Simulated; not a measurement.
Ca3SiO5 — Ca-43 NMR of the central transition

Cell: a Materials Project structure (computed, not necessarily an observed phase), atoms as given.

Space group R3m:H (No. 160); a = 7.1594, c = 25.9759 Å, γ = 120.00°.

```csv
site,Wyckoff,site symmetry,x,y,z
Ca1,9b,.m,0.8390,0.1610,0.6646
Ca2,9b,.m,0.3178,0.1589,0.4424
Ca3,9b,.m,0.1511,0.3022,0.5618
Si10,3a,3m,0.0000,0.0000,0.2208
Si11,3a,3m,0.0000,0.0000,0.7862
Si12,3a,3m,0.0000,0.0000,0.0014
O13,3a,3m,0.0000,0.0000,0.8508
O14,9b,.m,0.2079,0.7921,0.6469
O15,3a,3m,0.0000,0.0000,0.3712
O16,9b,.m,0.2087,0.4174,0.4304
O17,3a,3m,0.0000,0.0000,0.4997
O18,3a,3m,0.0000,0.0000,0.6185
O20,9b,.m,0.4157,0.2078,0.5744
O21,3a,3m,0.0000,0.0000,0.0641
O26,3a,3m,0.0000,0.0000,0.1579
```

One atom of each set is listed; the run and its k-mesh use a cell of 27 atoms with edges of 9.59, 9.59, 9.59 Å.

Level of theory: DFT, r2SCAN, plane waves and PAW, scalar-relativistic, 500 eV cutoff, Γ-centred 4×4×4 k-points, Fermi–Dirac smearing 0.02 eV.

Ca-43 has I = 7/2 and Q = -40.80 mb (Pyykkö 2018); at 35.2 T its Larmor frequency is ν₀ = 101.0 MHz. Only the quadrupole interaction is simulated: positions count from each site's isotropic chemical shift, and J coupling is left out, as are shift anisotropy and dipolar coupling, which fast spinning averages.

Problem. Give C_Q, η, the quadrupolar product P_Q = |C_Q|(1 + η²/3)^½, the second-order isotropic shift and the breadth of the pattern (fast magic-angle spinning) for each Ca site.

Solution. 

| site | first shell | C_Q (MHz) | η | P_Q (MHz) | δ_QIS (ppm) | breadth (kHz) |
| --- | --- | --- | --- | --- | --- | --- |
| Ca1 | 6 O at 2.33–2.61 Å | 4.92 | 0.52 | 5.14 | -6.60 | 1.55 |
| Ca2 | 6 O at 2.36–2.70 Å | -4.12 | 0.34 | 4.20 | -4.42 | 1.03 |
| Ca3 | 6 O at 2.32–2.54 Å | 0.610 | 0.23 | 0.616 | -0.0948 | 0.0217 |

δ_QIS = −(ν_Q²/30ν₀²)[I(I+1) − 3/4](1 + η²/3) × 10⁶ ppm with ν_Q = 3|C_Q|/[2I(2I−1)]; it falls as 1/B₀² in ppm, and the breadth as 1/B₀ in kHz.

The largest force is 0.8 eV/Å, so the atoms aren't at the calculated equilibrium and relaxing them would move these values.

The run behind this (27 atoms in its input) took 1.9 min on one thread of Intel Xeon Platinum 8488C (Sapphire Rapids). The command was `dft run input.yaml --threads 1 --pin off --max-ram 2560MiB --backend cpu --events-out ev --progress --plain --runs-dir out`. The host was shared, so the time is rough. The program was a development build.
